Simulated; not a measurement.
Runs of the program on SnO2. Symmetry: R-3m, No. 166, trigonal system. Conventional cell: a = 3.234 Å, b = 3.234 Å, c = 14.402 Å, α = 90.00°, β = 90.00°, γ = 120.00°. Around Sn (site symmetry -3m) lie 6 O at 2.13 Å. Around O (site symmetry 3m) lie 3 Sn at 2.13 Å. Measurements of this composition are mostly on another form, of space group No. 136.

```tsv
task	level	cell	cutoff (eV)	basis error allowed	gap on the mesh (eV)	pressure (GPa)	V0 of scaled cells (Å³/atom)	B0 (GPa)	largest force (eV/Å)
equation of state	PBEsol	as given	-	0.002 eV/atom	-	-	13.98	156	-
equation of state	r2SCAN	as given	-	0.002 eV/atom	-	-	13.83	(a)	-
single point	PBE	atoms moved at random, drawn with an rms of 0.05 Å	412	0.001 eV/atom	1.92	0.1	-	-	1.02
single point	PBE	as given	382	0.001 eV/atom	1.94	-0.6	-	-	(b)
equation of state	PBE	as given	-	0.001 eV/atom	-	-	14.43	142	-
```

Alike in all rows: potentials or basis all-electron LAPW, scalar-relativistic; no spin polarisation; k mesh 10 × 10 × 10; smearing fermi-dirac 0.05 eV.

Problem. Estimate the missing entries.

Solution. (a) 170; (b) 0.14.

Caveats: the cell was scaled at fixed shape and fractional positions, which overstates the stiffness of a crystal with free parameters, most of all of layers and chains (some runs); spin-orbit coupling is left out, which moves the levels of the heavy elements (some runs).

A k mesh can miss the band edges, and the runs leave out spin-orbit coupling on Sn.

Wall-clock times with 3 atoms in the input: PBE single point (2 runs), 39 s to 5 min each; PBEsol equation of state, 2.9 min; r2SCAN equation of state, 3.7 min; PBE equation of state, 4.7 min. They ran on 2 threads of AMD EPYC 7R43 (Zen 3) or Intel Xeon at 2.7 GHz. Each time covers all that its run computed. The hosts were shared with other jobs. The program was a development build.
